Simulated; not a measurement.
# In2Te3: the cost of one run

The runs shown are made with an electronic-structure code. PAW datasets, plane waves. The values are computed, spin-unpolarised, and not measurements.

## Step 1: The structure to begin with

The unstrained cell was relaxed with r2SCAN; in each strained cell the atoms were relaxed again with r2SCAN. Names of k-points are those of the unstrained zone, where strain can split equivalent points. First state: +5.2 % biaxial strain in x and y, z held.

It is orthorhombic, Imm2 (No. 44); a = 4.651 Å, b = 14.017 Å, c = 6.348 Å in the conventional setting, 41.38 Å³ an atom. In has 4 Te at 2.76–2.91 Å; Te has 3 In at 2.86–2.91 Å; Te has 2 In at 2.76 Å.

As a file:

```cif
data_structure
_symmetry_space_group_name_H-M 'Imm2'
_symmetry_Int_Tables_number 44
_cell_length_a 4.6506
_cell_length_b 14.0173
_cell_length_c 6.3475
_cell_angle_alpha 90.000
_cell_angle_beta 90.000
_cell_angle_gamma 90.000
_cell_volume 413.79
loop_
_atom_site_label
_atom_site_type_symbol
_atom_site_symmetry_multiplicity
_atom_site_Wyckoff_symbol
_atom_site_fract_x
_atom_site_fract_y
_atom_site_fract_z
_atom_site_occupancy
In1 In 4 d 0.00000 0.15975 0.24079 1
Te1 Te 4 d 0.50000 0.16310 0.51596 1
Te2 Te 2 a 0.00000 0.00000 0.98666 1
```

From earlier runs on the unstrained cell: PBE 0.19 eV, r2SCAN 0.56 eV, HSE06 0.92 eV; a = 4.420 Å, b = 13.323 Å, c = 6.348 Å.

## Step 2: +5.2 % biaxial strain in x and y, z held: PBE

input.yaml

```yaml
crystal:
  lattice:
    - [-2.3252890028, 7.0086358811, 3.1737662153]
    - [2.3252890028, -7.0086358811, 3.1737662153]
    - [2.3252890028, 7.0086358811, -3.1737662153]
  atoms:
    - { symbol: In, position: [0.400536927, 0.240791768, 0.1597451591] }
    - { symbol: In, position: [0.0810466089, 0.240791768, 0.8402548409] }
    - { symbol: Te, position: [0.6790588079, 0.0159554461, 0.6631033618] }
    - { symbol: Te, position: [0.9866640718, 0.9866640718, 0.0] }
    - { symbol: Te, position: [0.3528520843, 0.0159554461, 0.3368966382] }
kpoints:
  mp_grid: { grid: [8, 8, 8] }
  band_path:
    path:
      - [0.0, 0.0, 0.0]
      - [0.5, -0.5, 0.5]
      - [0.277518635, -0.277518635, 0.722481365]
      - [-0.277518635, 0.277518635, 0.277518635]
      - [0.3067462177, 0.3067462177, -0.3067462177]
      - [0.6932537823, -0.3067462177, 0.3067462177]
      - [0.0, 0.5, 0.0]
      - [0.25, 0.25, 0.25]
      - [0.5, 0.0, 0.0]
    npoints: 1
hamiltonian:
  xc: pbe
scf:
  occupations: { method: fermi_dirac, width: 0.02 }
  n_extra_bands: 5
output:
  forces: true
  stress: true
  eigenvalues: true
  write_density: true
  write_potential: true
  elf: true
  volumetric_format: npy
```

Run with:

```
$ dft run input.yaml --threads 4 --pin off --max-ram 4608MiB --backend cpu --events-out ev --progress --plain --runs-dir out
```

Q: Estimate wall time and peak memory on 4 threads of Intel Xeon 6975P-C (Granite Rapids), shared host.

About 10 s, with a peak of 0.95 GiB.
